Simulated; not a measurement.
## Property card for NbP

Level of theory: DFT r2SCAN, scalar-relativistic, plane waves, PAW.

Plane waves to 500 eV, a k mesh through Γ of 18×18×18 on the computed 4-atom cell and Gaussian smearing (0.10 eV); no spin polarisation.

The structure is relaxed at this level of theory with its symmetry kept. Whether it is the stable form of this composition wasn't checked.

```yaml
crystal:
  lattice:
    - [-1.66996, 1.66996, 5.72446]
    - [1.66996, -1.66996, 5.72446]
    - [1.66996, 1.66996, -5.72446]
  atoms:
    - { symbol: Nb, position: [0.74987, 0.74987, 0.00000] }
    - { symbol: Nb, position: [0.49987, 0.99987, 0.50000] }
    - { symbol: P, position: [0.33276, 0.33276, 0.00000] }
    - { symbol: P, position: [0.08276, 0.58276, 0.50000] }
```

**Question.** Formation energy from the elements' standard states (uncorrected)?

**Answer.** -1.107 eV/atom.

**Question.** Density of states at the Fermi level?

**Answer.** 0.06 states/eV per cell (so small that it hangs on the mesh: a semimetal, or crossings between mesh points).

**Question.** Löwdin character within 0.5 eV of the Fermi level?

**Answer.** Nb 4d 83 %, P 3p 12 %.

**Question.** Bader charges (e)?

**Answer.** Nb (2 in the cell) 1.23, P (2 in the cell) -1.23.

Cost: 1 run of about 7 core-minutes, on Intel Xeon Platinum 8488C (Sapphire Rapids) (shared hosts).